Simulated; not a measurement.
Computed with DFT PBE, scalar-relativistic, plane waves, PAW. Cutoff 420 eV, Γ-centred meshes of about 0.25 Å⁻¹ or finer for metals and 0.3 Å⁻¹ for insulators (2π included), Gaussian smearing. No spin polarisation.

All energies are static (0 K, no zero-point motion).

Two relaxed structures of LaB6:

1.

```yaml
crystal:
  lattice:
    - [-2.56280, 2.56280, 2.56280]
    - [2.56280, -2.56280, 2.56280]
    - [2.56280, 2.56280, -2.56280]
  atoms:
    - { symbol: La, position: [0.00000, 0.00000, 0.00000] }
    - { symbol: B, position: [0.25000, 0.50000, 0.75000] }
    - { symbol: B, position: [0.50000, 0.25000, 0.75000] }
    - { symbol: B, position: [0.50000, 0.75000, 0.25000] }
    - { symbol: B, position: [0.25000, 0.75000, 0.50000] }
    - { symbol: B, position: [0.75000, 0.25000, 0.50000] }
    - { symbol: B, position: [0.75000, 0.50000, 0.25000] }
```

2.

```yaml
crystal:
  lattice:
    - [4.15487, 0.00000, 0.00000]
    - [0.00000, 4.15487, 0.00000]
    - [0.00000, 0.00000, 4.15487]
  atoms:
    - { symbol: La, position: [0.50000, 0.50000, 0.50000] }
    - { symbol: B, position: [0.69983, 0.00000, 0.00000] }
    - { symbol: B, position: [0.30017, 0.00000, 0.00000] }
    - { symbol: B, position: [0.00000, 0.00000, 0.69983] }
    - { symbol: B, position: [0.00000, 0.00000, 0.30017] }
    - { symbol: B, position: [0.00000, 0.30017, 0.00000] }
    - { symbol: B, position: [0.00000, 0.69983, 0.00000] }
```

Question: Which form is favoured at zero pressure, and by what margin per atom?

Answer: Cell 2 is lower, by 0.46 eV/atom. Cell 1 has space group Im-3m (No. 229), 9.6 Å³/atom and no gap on its mesh; cell 2 has space group Pm-3m (No. 221), 10.2 Å³/atom and no gap. Cell 1 and cell 2 both hold B–B bonds in all directions. The lower one is the more open, so pressure narrows the difference. In cell 1, around La lie 24 B at 2.87 Å; B is surrounded by 4 B at 1.81 Å, 2 B at 2.56 Å and 4 La at 2.87 Å. In cell 2, La has 24 B at 3.05 Å; B has 1 B at 1.66 Å, 4 B at 1.76 Å, 1 B at 2.49 Å and 4 La at 3.05 Å. Both come from trial cells of a structure search. Cell 2 has the structure into which a cell as deposited in COD relaxes.

With atoms moved at random, cell 2 came back. Cell 1 had no clear such test and can be a saddle point.

Wall time of the runs, where recorded: PBE cell relaxation (3 runs, 7 atoms), 6.6 to 8 s each on one thread; PBE phonon run, 79 s on 3 threads. They ran on Intel Xeon 6975P-C (Granite Rapids). Launch command of the longest: `dft run input.yaml --threads 3 --pin off --max-ram 7680MiB --backend cpu --events-out ev --progress --plain --runs-dir out`. Each time covers all that its run computed. The hosts were shared with other jobs. The program was a development build.
